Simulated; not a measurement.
Crystal: YbSb2.

```xyz
6
Lattice="2.2982 -8.4384 0.0000 2.2982 8.4384 0.0000 0.0000 0.0000 4.3430" Properties=species:S:1:pos:R:3 pbc="T T T"
Yb    2.2982    6.7132    3.2573
Yb    2.2982   -6.7132    1.0858
Sb    2.2982   -4.1060    3.2573
Sb    2.2982    4.1060    1.0858
Sb    2.2982    1.0416    3.2573
Sb    2.2982   -1.0416    1.0858
```

The cell is a database's computed one.

* Program: an electronic-structure code
* Task: relaxation of cell and atoms
* Functional: PBEsol
* Potentials or basis: built-in PAW
* Cutoff: 420 eV (not typed: the program's choice for these potentials)
* k mesh: 6 × 6 × 6
* Occupations: fermi-dirac, width 0.05 eV
* Spin: collinear spin, ferromagnetic start
* Starting moments: [1.0, 1.0, 0.0, 0.0, 0.0, 0.0] μB

At the start: volume 28.08 Å³/atom.

Where does the relaxation end?

It ends after 6 steps and the volume is 25.63 Å³/atom (-8.7 %); space group Cmcm (No. 63, to 0.05 Å); moment 0.00 μB per cell.

The path:
```tsv
step	energy change (eV)	largest force (eV/Å)	volume (Å³)
1	0.0000	0.1666	168.45
2	-0.2038	0.1795	150.10
3	-0.2284	0.0127	154.64
4	-0.2297	0.0059	153.87
5	-0.2298	0.0077	153.76
6	-0.2261	0.0077	153.76
```

Final structure:
```
CELL_PARAMETERS angstrom
2.19800 -8.15471 0.00000
2.19800 8.15471 0.00000
0.00000 0.00000 4.28908
ATOMIC_POSITIONS crystal
Yb 0.10197 0.89803 0.75000
Yb 0.89803 0.10197 0.25000
Sb 0.74736 0.25264 0.75000
Sb 0.25264 0.74736 0.25000
Sb 0.43507 0.56493 0.75000
Sb 0.56493 0.43507 0.25000
```

Caveat: the plane-wave basis is chosen anew once the cell has moved, so the energies of steps on either side of that aren't comparable; without U or exact exchange the f levels are misplaced, which can shift volumes; the PAW data sets come from PBE, with cores solved anew for the run's functional, which leaves a small shift of forces and pressure; the starting moments weren't kept.

Timing: the PBEsol cell relaxation behind this (6 atoms in its input) took 6.7 min on 2 threads of Arm Neoverse V1, with a peak memory of 1.1 GiB. The command was `dft run input.yaml --threads 2 --pin off --max-ram 5632MiB --backend cpu --events-out ev --progress --plain --runs-dir out`. The host was shared, so the time is rough. The program was a development build.
